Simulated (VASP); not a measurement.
# AlAs (F-43m) in VASP: notebook, part 2 of 2

VASP 6.6.1. Earlier steps stand in the parts before.

## 3. G0W0 quasiparticle levels, PBE

POSCAR

```
AlAs
1.0
    0.0000000000      2.8304000000      2.8304000000
    2.8304000000      0.0000000000      2.8304000000
    2.8304000000      2.8304000000      0.0000000000
As Al
1 1
Direct
    0.7500000000      0.7500000000      0.7500000000
    0.0000000000      0.0000000000      0.0000000000
```

INCAR.step1

```
PREC = Accurate
ENCUT = 450
EDIFF = 1E-8
ISMEAR = 0
SIGMA = 0.01
LREAL = False
LASPH = True
NELM = 80
ALGO = Normal
LWAVE = True
LCHARG = False
GGA = PE
```

INCAR.step2

```
PREC = Accurate
ENCUT = 450
EDIFF = 1E-8
ISMEAR = 0
SIGMA = 0.01
LREAL = False
LASPH = True
NELM = 1
ALGO = Exact
LWAVE = True
LCHARG = False
GGA = PE
NBANDS = 58
LOPTICS = True
ISTART = 1
```

INCAR.step3

```
PREC = Accurate
ENCUT = 450
EDIFF = 1E-8
ISMEAR = 0
SIGMA = 0.01
LREAL = False
LASPH = True
ALGO = EVGW0
LWAVE = False
LCHARG = False
GGA = PE
NELMGW = 1
NBANDS = 58
ENCUTGW = 75
NOMEGA = 48
PRECFOCK = Fast
ISTART = 1
NBANDSGW = 12
```

KPOINTS

```
Automatic mesh
0
Gamma
  3 3 3
```

Potentials or basis: VASP PAW PBE potentials, release 64 (As_GW, Al_GW).

Command:

```
cat potpaw_PBE.64/As_GW/POTCAR potpaw_PBE.64/Al_GW/POTCAR > POTCAR
cp INCAR.step1 INCAR
mpirun -np 1 vasp_std > vasp.out
cp INCAR.step2 INCAR
mpirun -np 1 vasp_std > vasp.out
cp INCAR.step3 INCAR
mpirun -np 1 vasp_std > vasp.out
```

OUTCAR:

```text
PREC = Accurate
   ENCUT = 450
   EDIFF = 1E-8
   ISMEAR = 0
   LREAL = False
   LASPH = True
   GGA = PE
   NELMGW = 1
   ENCUTGW = 75
   PRECFOCK = Fast
   ISTART = 1

 Found      4 irreducible k-points:

 Following reciprocal coordinates:
            Coordinates               Weight
  0.000000  0.000000  0.000000      1.000000
  0.333333  0.000000  0.000000      8.000000
  0.333333  0.333333  0.000000      6.000000
 -0.333333  0.333333  0.000000     12.000000
   k-points           NKPTS =      4   k-points in BZ     NKDIM =     27   number of bands    NBANDS=     58
   number of dos      NEDOS =    301   number of ions     NIONS =      2
   total plane-waves  NPLWV =  21952
   dimension x,y,z NGX =    28 NGY =   28 NGZ =   28
   dimension x,y,z NGXF=    56 NGYF=   56 NGZF=   56
   ions per type =               1   1
   NGX,Y,Z   is equivalent  to a cutoff of  11.63, 11.63, 11.63 a.u.
   NGXF,Y,Z  is equivalent  to a cutoff of  23.26, 23.26, 23.26 a.u.
 SYSTEM =  unknown system
   PREC   = accura    normal or accurate (medium, high low for compatibility)
   ISTART =      1    job   : 0-new  1-cont  2-samecut
   ICHARG =      0    charge: 1-file 2-atom 10-const
   ISPIN  =      1    spin polarized calculation?
   LNONCOLLINEAR =      F non collinear calculations
   LSORBIT =      F    spin-orbit coupling
   LASPH  =      T    aspherical Exc in radial PAW
   ENCUT  =  450.0 eV  33.07 Ry    5.75 a.u.   6.92  6.92  6.92*2*pi/ulx,y,z
   NELM   =     60;   NELMIN=  2; NELMDL=  0     # of ELM steps
   EDIFF  = 0.1E-07   stopping-criterion for ELM
   LREAL  =      F    real-space projection
   EDIFFG = 0.1E-06   stopping-criterion for IOM
   NSW    =      0    number of steps for IOM
   IBRION =     -1    ionic relax: 0-MD 1-quasi-New 2-CG
   NFREE  =      0    steps in history (QN), initial steepest desc. (CG)
   ISIF   =      0    stress and relaxation
   ISYM   =      3    0-nonsym 1-usesym 2-fastsym
   POTIM  = 0.5000    time-step for ionic-motion
   TEBEG  =    0.0;   TEEND  =   0.0 temperature during run
   PSTRESS=    0.0 pullay stress
   NELECT =       8.0000    total number of electrons
   NUPDOWN=      -1.0000    fix difference up-down
   EMIN   =  10.00;   EMAX   =-10.00  energy-range for DOS
   EFERMI =   0.00;   METHOD = LEGACY
   ISMEAR =     0;   SIGMA  =   0.01  broadening in eV -4-tet -1-fermi 0-gaus
   EFERMI_NEDOS =   21; number of points for ismear=-14 and -15
   IALGO  =     38    algorithm
   IMIX   =      4    mixing-type and parameters
     AMIX     =   0.40;   BMIX     =  1.00
     AMIX_MAG =   1.60;   BMIX_MAG =  1.00
  volume/ion in A,a.u.               =      22.67       153.02
  Fermi-wavevector in a.u.,A,eV,Ry     =   0.918150  1.735052 11.469706  0.843000
  Thomas-Fermi vector in A             =   2.043199
   LORBIT       =      0    0 simple, 1 ext, 2 COOP (PROOUT), +10 PAW based schemes
   GGA     = PE    functional components
   LHFCALC =     T    Hartree Fock is set to
   PRECFOCK=fast      Normal, Fast or Accurate (Low or Medium for compatibility)
   ENCUT4O =  -1.0   cutoff for four orbital integrals eV
   NKREDX  =     1    reduce k-point grid by
   NKREDY  =     1    reduce k-point grid by
   NKREDZ  =     1    reduce k-point grid by
   AEXX    =    1.0000 exact exchange contribution
   HFSCREEN=    0.0000 screening length (either q_TF or 0.3 A-1)
   HFSCREENC=   0.0000 screening length for correlation (either q_TF or 0.3 A-1)
   ENCUTFOCK=  -1.0 apply spherical cutoff to Coloumb kernel
   IVDW    =     0    specifies the selected vdW correction
   LEPSILON=     F    determine dielectric tensor
   LRPA    =     F    only Hartree local field effects (RPA)
   LRPAFORCE           =     F    calculate RPA forces
   ENCUTGW             =  75.0    cutoff for response function in eV
   ENCUTGWSOFT         =  60.0    soft cutoff for Coulomb kernel in GW response function in eV
   ENCUTLF             =  -1.0    cutoff for local field effects
   NELMGW              =     1    number of iterations in solving QP/BSE equation
   NELMHF              =     1    number of iterations in the inner HF iteration
   NKREDLFX            =     1    NKREDLFY  =   1   NKREDLFZ  =   1
 non-spin polarized calculation
 Gauss-broadening in eV      SIGMA  =   0.01
  energy-cutoff  :      450.00
  volume of cell :       45.35
 maximum number of plane-waves:      1002
  NGX = 16; NGY = 16; NGZ = 16
   NGX = 13   NGY = 13   NGZ = 13
 maximum number of plane-waves:        72
 NGX is ok and might be reduce to    14

 QP shifts <psi_nk| G(iteration)W_0 |psi_nk>: iteration 1
 for sc-GW calculations column KS-energies equals QP-energies in previous step
 and V_xc(KS)=  KS-energies - (<T + V_ion + V_H > + <T+V_H+V_ion>^1  + <V_x>^1)

 k-point   1 :       0.0000    0.0000    0.0000
  band No.  KS-energies  QP-energies   sigma(KS)   V_xc(KS)     V^pw_x(r,r')   Z            occupation Imag(sigma)

      1      -8.3334      -8.7636     -11.4691     -10.8834     -17.8582       0.7346       2.0000       1.2552
      2       3.5353       3.2179     -11.7064     -11.2964     -13.6192       0.7742       2.0000       0.0732
      3       3.5353       3.2179     -11.7064     -11.2964     -13.6192       0.7742       2.0000       0.0732
      4       3.5353       3.2179     -11.7064     -11.2964     -13.6192       0.7742       2.0000       0.0732
      5       5.5669       6.1608      -9.1497      -9.9194      -5.1830       0.7717       0.0000      -0.0881
      6       7.7457       8.0514      -8.7249      -9.1275      -4.4303       0.7592       0.0000      -0.1128
      7       7.7457       8.0514      -8.7249      -9.1275      -4.4303       0.7592       0.0000      -0.1128
      8       7.7457       8.0514      -8.7249      -9.1275      -4.4303       0.7592       0.0000      -0.1128
      9      12.3652      12.3636      -7.4405      -7.4384      -2.1530       0.7913       0.0000      -0.3533
     10      12.4762      12.7927      -8.6517      -9.0745      -3.6484       0.7484       0.0000      -0.2117
     11      12.4762      12.7927      -8.6517      -9.0745      -3.6484       0.7484       0.0000      -0.2117
     12      14.9039      14.9057      -7.5627      -7.5650      -1.9594       0.7569       0.0000      -0.5377
[... 36 lines left out ...]
      1      -6.4706      -6.6864     -12.0478     -11.7393     -17.8755       0.6996       2.0000       0.8497
      2      -1.5716      -2.0956     -10.6941      -9.9714     -13.9439       0.7250       2.0000       0.2282
      3      -0.0238      -0.5697     -10.3860      -9.6572     -12.8616       0.7491       2.0000       0.1396
      4       1.9772       1.5448     -11.2197     -10.6484     -13.3800       0.7569       2.0000       0.0918
      5       6.0685       6.2334      -8.1314      -8.3442      -4.1210       0.7749       0.0000      -0.0892
      6       9.8457      10.1680      -9.0166      -9.4414      -4.5482       0.7585       0.0000      -0.1697
      7      10.7797      11.1228      -8.8551      -9.3165      -3.8466       0.7436       0.0000      -0.2355
      8      11.0998      11.4998      -9.0159      -9.5560      -3.9734       0.7406       0.0000      -0.2434
      9      11.4261      11.7525      -8.8293      -9.2668      -3.8191       0.7460       0.0000      -0.2408
     10      12.3725      12.6111      -8.5484      -8.8635      -3.5306       0.7573       0.0000      -0.2649
     11      17.8105      17.9093      -7.8884      -8.0199      -2.0343       0.7510       0.0000      -0.6925
     12      18.2421      18.3341      -8.0257      -8.1484      -2.0993       0.7492       0.0000      -0.7581
```

OUTCAR.step1:

```text
PREC = Accurate
   ENCUT = 450
   EDIFF = 1E-8
   ISMEAR = 0
   LREAL = False
[... 151 lines left out ...]
      4.24560      4.24560      4.24560         0.000000      0.000000      0.000000
      0.00000      0.00000      0.00000        -0.000000     -0.000000     -0.000000
 -----------------------------------------------------------------------------------
    total drift:                                0.000000      0.000000      0.000000

  FREE ENERGIE OF THE ION-ELECTRON SYSTEM (eV)
  ---------------------------------------------------
  free  energy   TOTEN  =        -8.9526343382 eV

  energy  without entropy=       -8.9526343382  energy(sigma->0) =       -8.95263434
```

Run time: 15 s. Hardware: 1 thread of Intel Xeon 6975P-C (Granite Rapids), shared host; peak memory 0.27 GiB.

These settings aren't checked as converged: the numbers below hold their error.

What came out:

| Property | Result |
| --- | --- |
| Band gap on the k mesh, mean-field level | 1.92 eV, indirect (least direct gap 2.03 eV) |
| Quasiparticle gap | 2.36 eV |
| Least direct quasiparticle gap | 2.94 eV |

Caveat: the k mesh is coarse (spacing up to 0.64 Å⁻¹), so the values aren't converged; bands, screening cutoff and mesh are small and nothing is extrapolated, so the quasiparticle values aren't converged; an odd mesh through Γ misses points on the zone boundary, where band edges often lie.

## 4. G0W0 quasiparticle levels, PBE

POSCAR is that of step 3.

Changes to INCAR.step1 since step 3:

```diff
@@ -1,3 +1,3 @@
 PREC = Accurate
-ENCUT = 450
+ENCUT = 350
 EDIFF = 1E-8
```

Changes to INCAR.step2 since step 3:

```diff
@@ -1,3 +1,3 @@
 PREC = Accurate
-ENCUT = 450
+ENCUT = 350
 EDIFF = 1E-8
```

Changes to INCAR.step3 since step 3:

```diff
@@ -1,3 +1,3 @@
 PREC = Accurate
-ENCUT = 450
+ENCUT = 350
 EDIFF = 1E-8
@@ -13,3 +13,3 @@
 NBANDS = 58
-ENCUTGW = 75
+ENCUTGW = 150
 NOMEGA = 48
```

KPOINTS is that of step 3.

Potentials or basis: VASP PAW PBE potentials, release 64 (As_GW, Al_GW).

Command:

```
cat potpaw_PBE.64/As_GW/POTCAR potpaw_PBE.64/Al_GW/POTCAR > POTCAR
cp INCAR.step1 INCAR
mpirun -np 1 vasp_std > vasp.out
cp INCAR.step2 INCAR
mpirun -np 1 vasp_std > vasp.out
cp INCAR.step3 INCAR
mpirun -np 1 vasp_std > vasp.out
```

OUTCAR:

```text
PREC = Accurate
   ENCUT = 350
   EDIFF = 1E-8
   ISMEAR = 0
   LREAL = False
   LASPH = True
   GGA = PE
   NELMGW = 1
   ENCUTGW = 150
   PRECFOCK = Fast
   ISTART = 1

 Found      4 irreducible k-points:

 Following reciprocal coordinates:
            Coordinates               Weight
  0.000000  0.000000  0.000000      1.000000
[... 84 lines left out ...]
      2       3.5355       3.1324     -11.8178     -11.2966     -13.6192       0.7735       2.0000       0.0667
      3       3.5355       3.1324     -11.8178     -11.2966     -13.6192       0.7735       2.0000       0.0667
      4       3.5355       3.1324     -11.8178     -11.2966     -13.6192       0.7735       2.0000       0.0667
      5       5.5674       6.1349      -9.1831      -9.9191      -5.1826       0.7712       0.0000      -0.0884
      6       7.7461       8.0458      -8.7318      -9.1269      -4.4300       0.7586       0.0000      -0.1115
      7       7.7461       8.0458      -8.7318      -9.1269      -4.4300       0.7586       0.0000      -0.1115
      8       7.7461       8.0458      -8.7318      -9.1269      -4.4300       0.7586       0.0000      -0.1115
      9      12.3652      12.3590      -7.4463      -7.4385      -2.1528       0.7912       0.0000      -0.3523
     10      12.4776      12.7878      -8.6580      -9.0725      -3.6489       0.7486       0.0000      -0.2120
     11      12.4776      12.7878      -8.6580      -9.0725      -3.6489       0.7486       0.0000      -0.2120
     12      14.9046      14.9209      -7.5422      -7.5638      -1.9594       0.7590       0.0000      -0.5268
[... 36 lines left out ...]
      1      -6.4706      -6.7705     -12.1724     -11.7394     -17.8751       0.6925       2.0000       0.8435
      2      -1.5714      -2.1369     -10.7522      -9.9712     -13.9435       0.7241       2.0000       0.2205
      3      -0.0237      -0.6062     -10.4358      -9.6573     -12.8614       0.7482       2.0000       0.1342
      4       1.9774       1.4808     -11.3036     -10.6485     -13.3797       0.7581       2.0000       0.0853
      5       6.0687       6.2334      -8.1311      -8.3437      -4.1208       0.7742       0.0000      -0.0887
      6       9.8460      10.1377      -9.0564      -9.4411      -4.5482       0.7581       0.0000      -0.1703
      7      10.7801      11.1135      -8.8675      -9.3161      -3.8466       0.7433       0.0000      -0.2361
      8      11.1002      11.4783      -9.0456      -9.5558      -3.9740       0.7411       0.0000      -0.2436
      9      11.4265      11.7335      -8.8540      -9.2659      -3.8182       0.7453       0.0000      -0.2410
     10      12.3734      12.5982      -8.5653      -8.8619      -3.5309       0.7579       0.0000      -0.2651
     11      17.8120      17.9084      -7.8904      -8.0187      -2.0350       0.7509       0.0000      -0.6922
     12      18.2424      18.3290      -8.0316      -8.1474      -2.0988       0.7485       0.0000      -0.7596
```

OUTCAR.step2:

```text
PREC = Accurate
   ENCUT = 350
   EDIFF = 1E-8
   ISMEAR = 0
   LREAL = False
[... 517 lines left out ...]
     0.00000    23.46263    23.46263    23.46263     0.00000     0.00000    -0.00000
     0.83286    25.39723    25.39723    25.39723     0.00000     0.00000    -0.00000
     1.66571    37.38177    37.38177    37.38177     0.00000     0.00000    -0.00000
     2.49857    33.11167    33.11167    33.11167     0.00000     0.00000    -0.00000
     3.33143    -5.98027    -5.98027    -5.98027    -0.00000    -0.00000    -0.00000
     4.16428   -39.96455   -39.96455   -39.96455     0.00000    -0.00000     0.00000
[... 92 lines left out ...]
    81.61993     0.94774     0.94774     0.94774    -0.00000    -0.00000    -0.00000
    82.45279     0.94881     0.94881     0.94881    -0.00000    -0.00000    -0.00000
```

Wall time 13 s (1 thread of Intel Xeon 6975P-C (Granite Rapids), shared host); peak memory 0.2 GiB.

These settings aren't checked as converged: the numbers below hold their error.

Results:

* Band gap on the k mesh, mean-field level: 1.92 eV, indirect (least direct gap 2.03 eV)
* Quasiparticle gap: 2.44 eV
* Least direct quasiparticle gap: 3.00 eV

Caveat: the k mesh is coarse (spacing up to 0.64 Å⁻¹), so the values aren't converged; bands, screening cutoff and mesh are small and nothing is extrapolated, so the quasiparticle values aren't converged; an odd mesh through Γ misses points on the zone boundary, where band edges often lie.
